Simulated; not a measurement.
An input:

```yaml
crystal:
  lattice:
    - [0.0, 2.5673885266, 2.5673885266]
    - [2.5673885266, 0.0, 2.5673885266]
    - [2.5673885266, 2.5673885266, 0.0]
  atoms:
    - { symbol: Th, position: [0.0, 0.0, 0.0] }
hamiltonian:
  xc: r2scan
  pseudopotentials:
    kind: paw_fr
    paw:
      Th: "pseudopotentials/Th.paw"
basis:
  ecutwfc: 500
  fft_grid_basis: typed
kpoints:
  mp_grid: { grid: [11, 11, 11], shift: [0, 0, 0] }
magnetization:
  noncollinear: true
  spin_orbit: true
scf:
  occupations: { method: fermi_dirac, width: 0.1 }
```

and its output:

```
Engine: dft, x86_64-unknown-linux-gnu
Pseudopotentials: kind: paw_fr
Pseudopotential: Th, paw_fr, valence charge 12, recommended cutoff 500 eV (meta_gga) 
Functional definition: r2SCAN
  parameter k0 = 0.174
  parameter k1 = 0.065
  parameter a1 = 4.9479
  exchange = r2scan_x(k0 = k0, k1 = k1, a1 = a1)
  correlation = r2scan_c
non-collinear run that drives no moment, with spin-orbit: no starting moment large enough to seed its density (crystal.atoms[].spin), no starting occupations that ask for one, no magnetisation constraint and no magnetic field, so the semilocal B_xc is pinned to zero
Crystal: 1 atoms, lattice volume = 33.846 Å³
Basis set: ecut = 500 eV, 869 PW (Γ), exchange–correlation on 108×108×108 points (64 copies of the dense FFT grid, shifted against one another)
Bands: 20, of which v1, the nominal top of the filled ones, is band 12 counted from 1 (11 counted from 0)
Symmetry: 48 space group operations + 48 with time reversal
Magnetic group: BNS 225.117 (UNI 1619), of the structure as read, at distance tolerance 3.2e-5 Å
k-points: 56 of 1331
Projection manifold: j_resolved (fully-relativistic pseudo-atomic orbitals)
Non-local potential: Th, projectors of the file, l = 0: 3, l = 1: 4, l = 2: 4, l = 3: 6
PAW form: soft (Blöchl's): semilocal exchange-correlation on the pseudo side does not see the compensation charge
PAW frozen core: Th, regenerated for the run's functional (the file was generated under x = pbe(κ = 0.804, μ = 0.2195149727645171), c = pbe(β = 0.06672455060314922))
PAW one-centre angular grid: Th, 974 points (default); XC on 224 Gauss nodes
Initial density: superposition of atomic densities (chi_scale 0.1, normalization cell)
Initial wavefunctions: pseudopotential atomic-orbital guess
Functional: x = r2scan, c = r2scan; τ floored in thin density (d = 2e-4 eV/Å³)
SCF iter   1: F=—  HF=-13213.570466 eV  |F-HF|=—  |Δ(HF+E_count)|=         —  Δρ=3.28e-2  dr2=5.66e-1  dr2_τ=1.81e-3  dr2_m=0.00e0 (ungated)  ethr=3.10e-3  |M|=0.00e0 ∫|m|=0.00e0 μB  |m|>n=0.0e0 m-floor=0.0e0 τ_xc=0.0e0  β_m=0.30  ⟨swp⟩=4.3  Hψ=3168  notcnv=0
SCF iter   2: F=—  HF=-13213.499267 eV  |F-HF|=—  |Δ(HF+E_count)|=   7.12e-2  Δρ=2.45e-2  dr2=3.18e-1  dr2_τ=2.02e-3  dr2_m=0.00e0 (ungated)  ethr=3.10e-3  |M|=0.00e0 ∫|m|=0.00e0 μB  |m|>n=0.0e0 m-floor=0.0e0 τ_xc=0.0e0  β_m=0.65  ⟨swp⟩=2.5  Hψ=1013  notcnv=0  defer=2
SCF iter   3: F=—  HF=-13213.376241 eV  |F-HF|=—  |Δ(HF+E_count)|=   1.23e-1  Δρ=2.06e-3  dr2=8.53e-4  dr2_τ=5.35e-5  dr2_m=0.00e0 (ungated)  ethr=2.65e-3  |M|=0.00e0 ∫|m|=0.00e0 μB  |m|>n=0.0e0 m-floor=0.0e0 τ_xc=0.0e0  β_m=0.75  ⟨swp⟩=3.3  Hψ=1352  notcnv=0  defer=2
SCF iter   4: F=—  HF=-13213.380057 eV  |F-HF|=—  |Δ(HF+E_count)|=   3.82e-3  Δρ=5.89e-4  dr2=7.44e-5  dr2_τ=2.48e-6  dr2_m=0.00e0 (ungated)  ethr=7.10e-6  |M|=0.00e0 ∫|m|=0.00e0 μB  |m|>n=0.0e0 m-floor=0.0e0 τ_xc=0.0e0  β_m=0.79  ⟨swp⟩=2.0  Hψ=1047  notcnv=0  defer=2
SCF iter   5: F=—  HF=-13213.380130 eV  |F-HF|=—  |Δ(HF+E_count)|=   7.31e-5  Δρ=1.36e-4  dr2=3.70e-6  dr2_τ=2.23e-8  dr2_m=0.00e0 (ungated)  ethr=6.20e-7  |M|=0.00e0 ∫|m|=0.00e0 μB  |m|>n=0.0e0 m-floor=0.0e0 τ_xc=0.0e0  β_m=0.89  ⟨swp⟩=2.0  Hψ=896  notcnv=0  defer=2
SCF iter   6: F=—  HF=-13213.380139 eV  |F-HF|=—  |Δ(HF+E_count)|=   9.38e-6  Δρ=2.64e-5  dr2=1.96e-7  dr2_τ=4.48e-9  dr2_m=0.00e0 (ungated)  ethr=3.08e-8  |M|=0.00e0 ∫|m|=0.00e0 μB  |m|>n=0.0e0 m-floor=0.0e0 τ_xc=0.0e0  β_m=0.91  ⟨swp⟩=2.1  Hψ=908  notcnv=0
SCF iter   7: F=-13213.380140 eV  HF=-13213.380140 eV  |F-HF|=1.17e-9  |Δ(HF+E_count)|=   2.70e-7  Δρ=2.31e-6  dr2=1.38e-9  dr2_τ=1.25e-10  dr2_m=0.00e0 (ungated)  ethr=8.33e-10  |M|=0.00e0 ∫|m|=0.00e0 μB  |m|>n=0.0e0 m-floor=0.0e0 τ_xc=0.0e0  ⟨swp⟩=3.0  Hψ=1274  notcnv=0
SCF 1 converged in 7 iterations: F = -13213.380140 eV  dr2 = 1.38e-9
SCF converged after 7 iterations
Magnetization: |M| = 0.0000 μB,  M = (+0.0000, +0.0000, +0.0000) μB
Absolute magnetization: 0.0000 μB (∫|m|)
  site 0: m = (+0.0000, +0.0000, +0.0000) μB, |m| = 0.0000 μB  (R = 1.50 Å)
Free energy (F): -13213.380140 eV
Harris-Foulkes:  -13213.380140 eV  (|F-HF|=1.17e-9)
Internal energy: -13213.337147 eV  (E = F + TS)
E sigma→0 (E₀):  -13213.358643 eV
Entropy (-TS):   -0.042993 eV (-42.993 meV/atom)
Fermi energy:    14.975419 eV
--- Per-component energies (eV) ---
  E_band       = -19.901773
  E_kinetic    = 225.350222
  E_local      = -336.789203  (includes V_loc(G=0)·N_el)
  E_nonlocal   = 153.179063
  E_hartree    = 82.704361
  E_xc         = -373.278197
  E_vxc        = -195.007246  (∫ρ·V_xc dr)
  E_paw        = -12038.927106  (= ΣΔE_a)
  E_vpaw       = -42.203717  (= ΣTr[D̂ρ^β])
  E_aug_tail   = -0.000000  (compensation charges beyond the density's cutoff)
  E_vtau       = 10.160582  (kinetic-family band-sum trace: ∫τ·v_τ [+ j·A + Jᵃ·Aᵃ] dr)
  E_ewald      = -925.739894
  E_core_change = 0.163609  (= ΣΔE_core)
  E_smearing   = -0.042993  (= −TS)
  E_closure    = 0.000000  (closes the sum)
  Σ components = -13213.380140   (vs F -13213.380140, Δ=0.00e0)
```

The run behind this took 2.3 s (wall time) on 4 threads (processor not recorded). The program was a development build.
